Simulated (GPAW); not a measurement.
Runs of GPAW 26.7.0 on BiSe. The structure is cubic, space group Fm-3m (No. 225). Conventional cell: a = 5.990 Å, b = 5.990 Å, c = 5.990 Å, α = 90.00°, β = 90.00°, γ = 90.00°. Bi (site symmetry m-3m) has 6 Se at 3.00 Å as nearest neighbours. Around Se (site symmetry m-3m) lie 6 Bi at 3.00 Å. Measurements of this composition are mostly on another form, of space group No. 164.

| level | potentials or basis | cell | smearing | gap on the mesh (eV) | pressure (GPa) |
| --- | --- | --- | --- | --- | --- |
| PBE | GPAW PAW data sets (gpaw-data 1.2.1), pw | as given | gaussian 0.02 eV | none | 5.8 |
| RPBE | the program's PAW data sets (release 1.2.1) made for this functional, pw | as given | gaussian 0.02 eV | none | (a) |
| PBEsol | PAW data sets generated in the run's folder for this functional, pw | atoms moved at random, drawn with an rms of 0.05 Å | gaussian 0.05 eV | none | 2.7 |
| PBE | GPAW PAW data sets (gpaw-data 1.2.1), pw | as given | gaussian 0.1 eV | none | 5.7 |

Alike in all rows: task single point; no spin polarisation; k mesh 8 × 8 × 8; cutoff (eV) 600.

Task: Fill in the values left out.

Result: (a) 7.5.

Caveats: spin-orbit coupling is left out, which moves the levels of the heavy elements.

A k mesh can miss the band edges, and the runs leave out spin-orbit coupling on Bi, Se.

A gap of «none» marks a metal or a gap under the smearing width.

Wall times with 2 atoms in the input: PBE single point (2 runs), 19 to 20 s each; RPBE single point, 19 s; PBEsol single point, 2.6 min. They ran on one thread of Arm Neoverse V1. This isn't a like-for-like benchmark. The hosts were shared with other jobs.
